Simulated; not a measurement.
# Trial structures of Mg2ZnO3

Mg2ZnO3 was placed in 3 structures, taken from a database of computed structures, borrowed from other compounds or built from prototypes, and relaxed with PBEsol and then r2SCAN+rVV10 in a PAW code, symmetry kept. Energies are static, from a final single point; gaps are the least over its mesh and special points. Computed values for non-magnetic cells; some structures come from databases, others from prototypes and may be hypothetical.

```
                        start  ends in  volume (Å³/atom)  energy, r2SCAN+rVV10 (meV/atom)  gap, r2SCAN+rVV10 (eV)    shaken (PBEsol)
        Cu2GeS3 type (No. 44)     Imm2             11.74                               82                    2.92  returns (6 atoms)
database cell P-3m1 (6 atoms)    P-3m1              9.37                                0                    3.91  returns (6 atoms)
        Ca2ZnGa3 type (No. 8)       Cm             11.41                              181                    2.65      falls 153 meV
```
Energies count from the lowest cell; the last column tells what a randomly displaced small cell does when relaxed without symmetry, which tests only the distortions that fit it.

Of the symmetric cells the lowest is the one started from database cell P-3m1 (6 atoms), which ends in P-3m1 (No. 164), 82 meV an atom below the next (Cu2GeS3 type (No. 44)). With PBEsol some shaken cells land within 15 meV an atom of the lowest symmetric one. Other structures, not tried here, could lie lower.

The falls are PBEsol's, in meV an atom on the shaken cell's own mesh; a cell that falls isn't a minimum, and its place in the table may change once it distorts.

The cells in order of energy (the first three):
- database cell P-3m1 (6 atoms): P-3m1, 9.37 Å³ an atom. Around Mg lie 6 O at 2.09–2.10 Å; around Zn lie 6 O at 2.13 Å; around O lie 3 Mg at 2.09 Å and 3 Zn at 2.13 Å; around O lie 6 Mg at 2.10 Å.
- Cu2GeS3 type (No. 44): Imm2, 11.74 Å³ an atom. Mg has 4 O at 1.96–1.97 Å; Zn has 4 O at 1.97–1.98 Å; O has 3 Mg at 1.96–1.97 Å and 1 Zn at 1.97 Å; O has 2 Mg at 1.96 Å and 2 Zn at 1.98 Å.
- Ca2ZnGa3 type (No. 8): Cm, 11.41 Å³ an atom. Mg is surrounded by 5 O at 1.98–2.13 Å; Mg is surrounded by 5 O at 2.02–2.09 Å; Zn is surrounded by 4 O at 1.85–2.08 Å; O is surrounded by 4 Mg at 2.04–2.08 Å and 1 Zn at 2.08 Å; O is surrounded by 2 Zn at 2.00 Å and 3 Mg at 2.09–2.13 Å; O is surrounded by 1 Zn at 1.85 Å and 3 Mg at 1.98–2.02 Å.

The lowest symmetric cell:
```xyz
6
Lattice="2.9836 0.0000 0.0000 -1.4918 2.5839 0.0000 0.0000 0.0000 7.2889" Properties=species:S:1:pos:R:3 pbc="T T T"
Mg    0.0000    1.7226    4.8540
Mg    1.4918    0.8613    2.4349
Zn    0.0000    0.0000    0.0000
O     0.0000    1.7226    1.2518
O     1.4918    0.8613    6.0372
O     0.0000    0.0000    3.6445
```

Wall times with 6 atoms in the input: r2SCAN+rVV10 single point (3 runs), 11 to 65 s each; PBEsol relaxation (6 runs), 15 s to 6.2 min each; r2SCAN+rVV10 relaxation (3 runs), 36 s to 3 min each. They ran on 2 threads of Arm Neoverse V1 or Arm Neoverse V2. Launch command: `dft run input.yaml --threads 2 --pin off --max-ram 2211MiB --backend cpu --events-out ev --progress --plain --runs-dir out`. Each time covers all that its run computed. The hosts were shared, so the times are rough. The program was a development build.
